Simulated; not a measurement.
## CuO: levels along high-symmetry lines

```
Cu O
1.0
     2.34185   -1.71130    0.00000
     2.34185    1.71130    0.00000
    -0.85003    0.00000    5.05787
Cu O
2 2
Direct
  0.00000 0.50000 0.00000
  0.50000 0.00000 0.50000
  0.58160 0.41840 0.25000
  0.41840 0.58160 0.75000
```

Atoms are numbered in the order listed.

The cell comes from COD entry 9014580, which wasn't checked; take it as a given geometry.

Theory: DFT, PBE, all-electron LAPW, scalar-relativistic.

Numerical set-up: a Γ-centred 15×15×8 k mesh, Fermi–Dirac smearing of 0.05 eV, basis error target 1 meV/atom, no spin polarisation.

Points in fractions of the reciprocal vectors of this cell: Γ (0, 0, 0), C (-0.387, 0.387, 0), C2 (-0.613, -0.387, 0), Y2 (-0.5, -0.5, 0), M2 (-0.5, -0.5, 0.5), D (-0.634, -0.366, 0.5), D2 (-0.366, 0.366, 0.5), A (0, 0, 0.5). The path joins them by straight lines in the order Γ–C–C2–Y2–Γ–M2–D–D2–A; legs that retrace an earlier one aren't tabulated. Energies are in eV from the Fermi level.

**Question.** Is there a gap?

**Answer.** none: bands cross the Fermi level, a metal.

**Question.** List the levels between -20 and 8.5 eV at the symmetry points.

**Answer.** 
Γ: -19.99, -18.66, -8.22, -5.61, -5.21, -3.34, -3.16, -3.16, -3.10, -3.00, -2.73, -2.64, -2.41, -2.24, -2.18, -1.67, 0.20, 0.93, 1.67, 5.98, 8.11
C: -18.81, -18.36, -7.10, -6.34, -6.17, -5.47, -4.81, -4.69, -2.67, -2.43, -2.36, -2.17, -2.10, -2.02, -1.41, -1.33 (×2), 0.88, 4.81, 7.13, 7.64
C2: -18.81, -18.36, -7.10, -6.34, -6.17, -5.47, -4.81, -4.69, -2.67, -2.43, -2.36, -2.17, -2.10, -2.02, -1.41, -1.33 (×2), 0.88, 4.81, 7.13, 7.64
Y2: -18.71, -18.36, -7.49, -6.14, -5.99, -5.46, -4.74, -3.93, -3.21, -2.65, -2.29, -2.27, -2.16, -2.15, -1.66, -1.24, -0.68, 1.06, 3.28, 7.04, 8.44
M2: -18.54 (×2), -6.62 (×2), -5.66 (×2), -5.07 (×2), -2.73 (×2), -2.26 (×2), -1.68 (×2), -1.33 (×2), -0.42 (×2), 5.15 (×2)
D: -18.62 (×2), -6.34 (×2), -6.03 (×2), -5.07 (×2), -2.56 (×2), -2.32 (×2), -1.83 (×2), -1.52 (×2), -0.29 (×2), 5.79 (×2)
D2: -18.62 (×2), -6.34 (×2), -6.03 (×2), -5.07 (×2), -2.56 (×2), -2.32 (×2), -1.83 (×2), -1.52 (×2), -0.29 (×2), 5.79 (×2)
A: -19.39 (×2), -6.14 (×2), -5.21 (×2), -4.09 (×2), -2.77 (×2), -2.42 (×2), -2.24 (×2), -1.55 (×2), 0.24 (×2), 3.89 (×2)

The run behind this (4 atoms in its input) took 4.8 min on one thread (processor not recorded). The program was a development build.
